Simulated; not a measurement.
A relaxation computed with an electronic-structure code, from input to last step.

```yaml
crystal:
  lattice:
    - [4.05, 0.0, 0.0]
    - [-2.025, 3.5074028853, 0.0]
    - [0.0, 0.0, 6.0633333333]
  atoms:
    - { symbol: Tl, position: [0.3333333333, 0.6666666667, 0.7258] }
    - { symbol: Tl, position: [0.6666666667, 0.3333333333, 0.2742] }
    - { symbol: S, position: [0.0, 0.0, 0.0] }
basis:
  ecutwfc: 420
kpoints:
  mp_grid: { grid: [12, 12, 8] }
hamiltonian:
  xc: pbe
scf:
  occupations: { method: gaussian, width: 0.1 }
output:
  forces: true
  stress: true
  eigenvalues: true
relax:
  adjacent_minimum: "off"
  f_tol: 0.005
  max_steps: 80
  cell: { stress_tol: 0.05 }
```

```bash
dft run input.yaml --threads 1 --pin off --max-ram 2560MiB --backend cpu --events-out ev --progress --plain --runs-dir out
```

The calculation used DFT PBE, scalar-relativistic, plane waves, PAW.

Of 9 frames 9 are shown, positions in Å and forces in eV/Å; the SCF threshold varies from step to step. Steps run on the plane waves of an earlier cell, with a Pulay correction in the pressure. The basis is chosen afresh for the last frame, the zero of the energies, and at times for earlier ones too; energy and pressure step there, also at an unchanged geometry.

```xyz
3
Lattice="4.0500 0.0000 0.0000 -2.0250 3.5074 0.0000 0.0000 0.0000 6.0633" Properties=species:S:1:pos:R:3:forces:R:3 pbc="T T T" step=1 free_energy_over_end_meV_per_atom=42.62 pressure_GPa=3.54
Tl    0.0000    2.3383    4.4008    0.0000    0.0000   -0.1714
Tl    2.0250    1.1691    1.6626    0.0000    0.0000    0.1714
S     0.0000    0.0000    0.0000    0.0000    0.0000    0.0000
3
Lattice="4.2264 0.0000 0.0000 -2.1132 3.6602 0.0000 0.0000 0.0000 6.2236" Properties=species:S:1:pos:R:3:forces:R:3 pbc="T T T" step=2 free_energy_over_end_meV_per_atom=3.34 pressure_GPa=0.57
Tl    0.0000    2.4401    4.5682    0.0000    0.0000    0.0307
Tl    2.1132    1.2201    1.6555    0.0000    0.0000   -0.0307
S     0.0000    0.0000    0.0000    0.0000    0.0000    0.0000
3
Lattice="4.2929 0.0000 0.0000 -2.1465 3.7178 0.0000 0.0000 0.0000 6.2717" Properties=species:S:1:pos:R:3:forces:R:3 pbc="T T T" step=3 free_energy_over_end_meV_per_atom=1.43 pressure_GPa=0.30
Tl    0.0000    2.4785    4.6611    0.0000    0.0000   -0.0964
Tl    2.1465    1.2393    1.6106    0.0000    0.0000    0.0964
S     0.0000    0.0000    0.0000    0.0000    0.0000    0.0000
3
Lattice="4.3007 0.0000 0.0000 -2.1504 3.7245 0.0000 0.0000 0.0000 6.2755" Properties=species:S:1:pos:R:3:forces:R:3 pbc="T T T" step=4 free_energy_over_end_meV_per_atom=0.84 pressure_GPa=-0.09
Tl    0.0000    2.4830    4.6423    0.0000    0.0000    0.0192
Tl    2.1504    1.2415    1.6333    0.0000    0.0000   -0.0192
S     0.0000    0.0000    0.0000    0.0000    0.0000    0.0000
3
Lattice="4.2895 0.0000 0.0000 -2.1448 3.7148 0.0000 0.0000 0.0000 6.3020" Properties=species:S:1:pos:R:3:forces:R:3 pbc="T T T" step=5 free_energy_over_end_meV_per_atom=0.72 pressure_GPa=0.01
Tl    0.0000    2.4766    4.6676    0.0000    0.0000    0.0003
Tl    2.1448    1.2383    1.6343    0.0000    0.0000   -0.0003
S     0.0000    0.0000    0.0000    0.0000    0.0000    0.0000
3
Lattice="4.2826 0.0000 0.0000 -2.1413 3.7088 0.0000 0.0000 0.0000 6.3291" Properties=species:S:1:pos:R:3:forces:R:3 pbc="T T T" step=6 free_energy_over_end_meV_per_atom=0.69 pressure_GPa=0.04
Tl    0.0000    2.4726    4.6922    0.0000    0.0000   -0.0055
Tl    2.1413    1.2363    1.6369    0.0000    0.0000    0.0055
S     0.0000    0.0000    0.0000    0.0000    0.0000    0.0000
3
Lattice="4.2813 0.0000 0.0000 -2.1407 3.7077 0.0000 0.0000 0.0000 6.3490" Properties=species:S:1:pos:R:3:forces:R:3 pbc="T T T" step=7 free_energy_over_end_meV_per_atom=0.68 pressure_GPa=0.00
Tl    0.0000    2.4718    4.7093    0.0000    0.0000    0.0002
Tl    2.1407    1.2359    1.6397    0.0000    0.0000   -0.0002
S     0.0000    0.0000    0.0000    0.0000    0.0000    0.0000
3
Lattice="4.2795 0.0000 0.0000 -2.1397 3.7061 0.0000 0.0000 0.0000 6.3628" Properties=species:S:1:pos:R:3:forces:R:3 pbc="T T T" step=8 free_energy_over_end_meV_per_atom=0.69 pressure_GPa=0.00
Tl    0.0000    2.4707    4.7218    0.0000    0.0000    0.0001
Tl    2.1397    1.2354    1.6410    0.0000    0.0000   -0.0001
S     0.0000    0.0000    0.0000    0.0000    0.0000    0.0000
3
Lattice="4.2795 0.0000 0.0000 -2.1397 3.7061 0.0000 0.0000 0.0000 6.3628" Properties=species:S:1:pos:R:3:forces:R:3 pbc="T T T" step=9 free_energy_over_end_meV_per_atom=0.00 pressure_GPa=-0.01
Tl    0.0000    2.4707    4.7218    0.0000    0.0000    0.0007
Tl    2.1397    1.2354    1.6410    0.0000    0.0000   -0.0007
S     0.0000    0.0000    0.0000    0.0000    0.0000    0.0000
```

The run took 86 s on 1 thread of Arm Neoverse V2 (shared host), peak memory 0.49 GiB.

Spin–orbit coupling is left out, which can shift energies with elements as heavy as these.